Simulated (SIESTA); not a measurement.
MnSe:

```
CELL_PARAMETERS angstrom
0.00000 2.91000 2.91000
2.91000 0.00000 2.91000
2.91000 2.91000 0.00000
ATOMIC_POSITIONS crystal
Se 0.75000 0.75000 0.75000
Mn 0.00000 0.00000 0.00000
```

Base run:

- Program: SIESTA 5.4.2
- Functional: BLYP
- Potentials or basis: PseudoDojo 0.4 standard (PBE files)
- Basis: DZP (energy shift 0.003 Ry; two zetas on semicore shells)
- Grid cutoff: 800 Ry
- Energy shift: 0.003 Ry
- k mesh: 8 × 8 × 8
- Occupations: fermi-dirac, width 0.05 eV
- Spin: collinear spin, ferromagnetic start
- Starting moments: [0.0, 4.0] μB

Its results: band gap on the k mesh none (metal or under the smearing width); pressure 5.4 GPa; net moment 4.88 μB per cell; site moments Se +0.19; Mn +4.69 μB.

Question: The run is repeated on the same cell with these changes: functional from BLYP to LDA; potentials or basis from PseudoDojo 0.4 standard (PBE files) to PseudoDojo 0.4 standard (LDA files). What comes out?

Answer: Band gap on the k mesh none (metal or under the smearing width); pressure -2.4 GPa; net moment 4.85 μB per cell; site moments Se +0.17; Mn +4.68 μB.

Caveats: short orbitals over semicore shells can move pressures by several GPa; the basis of atomic orbitals isn't converged, which shifts pressures, moduli and gaps; a cell with one magnetic atom can't hold antiferromagnetic order, which such compounds often take; semilocal functionals often make such compounds metallic where correlation or magnetic order opens a gap, which also shifts bond lengths; the potentials were made for another functional, which shifts forces and pressure (some runs).

Not every run made on this cell is shown here.

Wall times with 2 atoms in the input: BLYP band structure, 45 s on one thread of Arm Neoverse V2; LDA band structure, 57 s on one thread of Arm Neoverse V1. Launch command: `siesta MnSe.fdf > MnSe.out 2>&1`. Each time covers all that its run computed. The hosts were shared with other jobs.
